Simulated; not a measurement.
PNO (Cc) from a database of computed structures, relaxed with r2SCAN. Space group Cc (No. 9), monoclinic; conventional cell a = 6.554 Å, b = 6.571 Å, c = 4.619 Å, β = 130.8°, 12.55 Å³ an atom. Around P lie 2 N at 1.56 Å and 2 O at 1.60 Å; around N lie 2 P at 1.56 Å; around O lie 2 P at 1.60 Å.

The axes x, y and z are those of this cell:
```xyz
6
Lattice="3.2772 -3.2856 0.0041 3.2772 3.2856 0.0041 -3.0235 0.0000 3.4922" Properties=species:S:1:pos:R:3 pbc="T T T"
P     2.4269   -2.3661    0.0041
P     0.9152    2.3661    1.7502
N     2.9253   -1.1814    0.8834
N     1.4135    1.1814    2.6295
O     0.6366   -2.8858    2.6159
O     2.1483    2.8858    0.8698
```

Unstrained: The PBE gap is indirect, 5.174 eV (Y to Γ), below the direct gap of 5.686 eV at Γ–Y (0.10 of the way from Γ). The r2SCAN gap is indirect, 5.774 eV (Y to Γ), below the direct gap of 6.312 eV at Γ. The HSE06 gap is indirect, 6.711 eV (Y to Γ), below the direct gap of 7.280 eV at Γ–Y (0.10 of the way from Γ). Meshes: PBE 6×6×8, r2SCAN 6×6×8, HSE06 4×4×4. Strains are changes of length per length. After each strain the atoms were relaxed again with r2SCAN in this cell and within any symmetry left, so distortions that break it or need a larger cell weren't tested; points keep the names that they have in the unstrained zone. Spin-unpolarised throughout; all numbers are computed.

Q: Estimate what isotropic -3.68 % on every length does to the gap.

A: PBE: the gap goes from 5.174 to 5.123 eV (-0.051 eV). r2SCAN: the gap goes from 5.774 to 5.719 eV (-0.055 eV); the edges move from Y → Γ to L₂ → Γ. HSE06: the gap goes from 6.711 to 6.648 eV (-0.063 eV); the edges move from Y → Γ to L₂ → Γ. The r2SCAN energy rises by 32.1 meV an atom.

Q: Estimate what isotropic -4.18 % on every length does to the gap.

A: PBE: the gap goes from 5.174 to 5.081 eV (-0.093 eV); the edges move from Y → Γ to L₂ → Γ. r2SCAN: the gap goes from 5.774 to 5.672 eV (-0.102 eV); the edges move from Y → Γ to L₂ → Γ. HSE06: the gap goes from 6.711 to 6.599 eV (-0.112 eV); the edges move from Y → Γ to L₂ → Γ. The r2SCAN energy rises by 42.0 meV an atom.

Q: Estimate what epitaxial -2.83 % in the xy plane, free normal strain +1.78 % does to the gap.

A: PBE: the gap goes from 5.174 to 5.212 eV (+0.038 eV). r2SCAN: the gap goes from 5.774 to 5.796 eV (+0.022 eV). HSE06: the gap goes from 6.711 to 6.736 eV (+0.025 eV). The r2SCAN energy rises by 5.1 meV an atom.

The meshes of the hybrids are coarse, so their gaps aren't converged to the digits shown.

Wall-clock times with 6 atoms in the input: PBE single point (4 runs), 5.9 to 6.5 s each; r2SCAN single point (4 runs), 12 to 13 s each; HSE06 single point (4 runs), 42 to 49 s each. They ran on 4 threads of Arm Neoverse V1. Launch command: `dft run input.yaml --threads 4 --pin off --max-ram 4608MiB --backend cpu --events-out ev --progress --plain --runs-dir out`. The times give a sense of scale, and aren't a controlled comparison. The hosts were shared, and the program was a development build.
